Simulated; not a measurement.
# W2C: energies, forces and stress near the listed structure

Aim: see how energy, forces, stress and gap of W2C answer to moves of single atoms, further strains and shifts, distortions that keep the symmetry. Nothing is relaxed unless a step says so.

Computed with an electronic-structure code (DFT PBE, scalar-relativistic, plane waves, PAW, unless a step's input says otherwise).

### Step 1. Starting point

Symmetry: P-3m1, No. 164, trigonal system. The conventional cell has a = 3.070 Å, b = 3.070 Å, c = 4.678 Å, α = 90.00°, β = 90.00°, γ = 120.00°. Around W (site symmetry 3m) lie 3 C at 2.13 Å. C (site symmetry -3m) is surrounded by 6 W at 2.13 Å.

Coordinates:

```cif
data_structure
_symmetry_space_group_name_H-M 'P-3m1'
_symmetry_Int_Tables_number 164
_cell_length_a 3.0700
_cell_length_b 3.0700
_cell_length_c 4.6784
_cell_angle_alpha 90.000
_cell_angle_beta 90.000
_cell_angle_gamma 120.000
_cell_volume 38.19
loop_
_atom_site_label
_atom_site_type_symbol
_atom_site_symmetry_multiplicity
_atom_site_Wyckoff_symbol
_atom_site_fract_x
_atom_site_fract_y
_atom_site_fract_z
_atom_site_occupancy
W1 W 2 d 0.33333 0.66667 0.74633 1
C1 C 1 a 0.00000 0.00000 0.00000 1
```

The structure comes from the Materials Project (structure only).

### Step 2. A single atom displaced

What differs from the listed cell: atom 3 (C) moved by 0.09 Å.

input.yaml

```yaml
crystal:
  lattice:
    - [3.070045642, 0.0, 0.0]
    - [-1.535022821, 2.6587375167, 0.0]
    - [0.0, 0.0, 4.678428]
  atoms:
    - { symbol: W, position: [0.33333333, 0.66666667, 0.746331] }
    - { symbol: W, position: [0.66666667, 0.33333333, 0.253669] }
    - { symbol: C, position: [-0.0291267413, -0.0254331236, -0.0067223435] }
basis:
  ecutwfc: 420
kpoints:
  mp_grid: { grid: [15, 15, 8] }
hamiltonian:
  xc: pbe
scf:
  occupations: { method: gaussian, width: 0.1 }
output:
  forces: true
  stress: true
  eigenvalues: true
```

Run with:

```bash
$ dft run input.yaml --threads 1 --pin off --max-ram 1331MiB --backend cpu --events-out ev --progress --plain --runs-dir out
```

### Step 3. A single atom displaced

Changes to input.yaml since step 2:

```diff
@@ -8,3 +8,3 @@
     - { symbol: W, position: [0.66666667, 0.33333333, 0.253669] }
-    - { symbol: C, position: [-0.0291267413, -0.0254331236, -0.0067223435] }
+    - { symbol: C, position: [0.1221480211, 0.0, 0.0] }
 basis:
```

### Step 4. A change within the space group

input.yaml

```yaml
crystal:
  lattice:
    - [3.1681028998, 0.0, 0.0]
    - [-1.5840514499, 2.743657593, 0.0]
    - [0.0, 0.0, 4.5471513103]
  atoms:
    - { symbol: W, position: [0.33333333, 0.66666667, 0.7855988333] }
    - { symbol: W, position: [0.66666667, 0.33333333, 0.2144011667] }
    - { symbol: C, position: [0.0, 0.0, 0.0] }
basis:
  ecutwfc: 420
kpoints:
  mp_grid: { grid: [15, 15, 10] }
hamiltonian:
  xc: pbe
scf:
  occupations: { method: gaussian, width: 0.1 }
output:
  forces: true
  stress: true
  eigenvalues: true
```

### Step 5. A change within the space group

input.yaml

```yaml
crystal:
  lattice:
    - [3.1695151208, 0.0, 0.0]
    - [-1.5847575604, 2.7448806122, 0.0]
    - [0.0, 0.0, 4.7598326472]
  atoms:
    - { symbol: W, position: [0.33333333, 0.66666667, 0.7201524445] }
    - { symbol: W, position: [0.66666667, 0.33333333, 0.2798475555] }
    - { symbol: C, position: [0.0, 0.0, 0.0] }
basis:
  ecutwfc: 420
kpoints:
  mp_grid: { grid: [15, 15, 10] }
hamiltonian:
  xc: pbe
scf:
  occupations: { method: gaussian, width: 0.1 }
output:
  forces: true
  stress: true
  eigenvalues: true
```

### Step 6. A distortion that keeps the symmetry

input.yaml

```yaml
crystal:
  lattice:
    - [3.0793785808, 0.0, 0.0]
    - [-1.5396892904, 2.6668200788, 0.0]
    - [0.0, 0.0, 4.9733561011]
  atoms:
    - { symbol: W, position: [0.33333333, 0.66666667, 0.7620381333] }
    - { symbol: W, position: [0.66666667, 0.33333333, 0.2379618667] }
    - { symbol: C, position: [0.0, 0.0, 0.0] }
basis:
  ecutwfc: 420
kpoints:
  mp_grid: { grid: [15, 15, 10] }
hamiltonian:
  xc: pbe
scf:
  occupations: { method: gaussian, width: 0.1 }
output:
  forces: true
  stress: true
  eigenvalues: true
  populations: true
```

### Step 7. A distortion that keeps the symmetry

input.yaml

```yaml
crystal:
  lattice:
    - [3.04434936, 0.0, 0.0]
    - [-1.52217468, 2.6364838837, 0.0]
    - [0.0, 0.0, 5.0603280776]
  atoms:
    - { symbol: W, position: [0.33333333, 0.66666667, 0.7384774333] }
    - { symbol: W, position: [0.66666667, 0.33333333, 0.2615225667] }
    - { symbol: C, position: [0.0, 0.0, 0.0] }
basis:
  ecutwfc: 420
kpoints:
  mp_grid: { grid: [15, 15, 10] }
hamiltonian:
  xc: pbe
scf:
  occupations: { method: gaussian, width: 0.1 }
output:
  forces: true
  stress: true
  eigenvalues: true
  populations: true
```

### Step 8. A distortion that keeps the symmetry

input.yaml

```yaml
crystal:
  lattice:
    - [2.908745444, 0.0, 0.0]
    - [-1.454372722, 2.5190474476, 0.0]
    - [0.0, 0.0, 4.8536819129]
  atoms:
    - { symbol: W, position: [0.33333333, 0.66666667, 0.8117773888] }
    - { symbol: W, position: [0.66666667, 0.33333333, 0.1882226112] }
    - { symbol: C, position: [0.0, 0.0, 0.0] }
basis:
  ecutwfc: 420
kpoints:
  mp_grid: { grid: [15, 15, 10] }
hamiltonian:
  xc: pbe
scf:
  occupations: { method: gaussian, width: 0.1 }
output:
  forces: true
  stress: true
  eigenvalues: true
```

Before running it: what results should come out? Wanted: for each run, case; energy; pressure; largest force.

As calculated:

```
step                                  case  energy (meV/atom)  pressure (GPa)  largest force (eV/Å)  gap on the mesh (eV)
   2               a single atom displaced               +0.0            -1.1                  1.47                  0.00
   3               a single atom displaced             +366.5            12.6                  6.29                  0.00
   4       a change within the space group            +282.4*            12.6                  4.75                  0.00
   5       a change within the space group            +232.2*           -25.1                  2.96                  0.00
   6  a distortion that keeps the symmetry             +86.1*           -14.3                  1.20                  0.00
   7  a distortion that keeps the symmetry             +91.3*           -22.0                  0.87                  0.00
   8  a distortion that keeps the symmetry           +1632.1*           113.7                 15.27                  0.00
```

Energies are counted from step 2, with the smearing taken to zero; a star marks another k mesh, which can shift energies by itself, so starred rows don't rank against the others. A gap of 0.00 means none on the mesh at this level.

What this shows: Among the distorted cells of the listed formula and level the largest force, 15.27 eV/Å, comes in step 8, shared by 2 atoms. The distorted cells of the listed formula and level show no gap on the mesh. The runs treat W without spin-orbit coupling. Where forces pass 15 eV/Å atoms stand far too close, the PAW spheres overlap strongly and those numbers are rough.

Run times: 7 timed runs behind this (PBE single point; inputs of 3 atoms) needed 14 to 90 s of wall time each (median 20 s), on one thread (processor not recorded). The program was a development build.
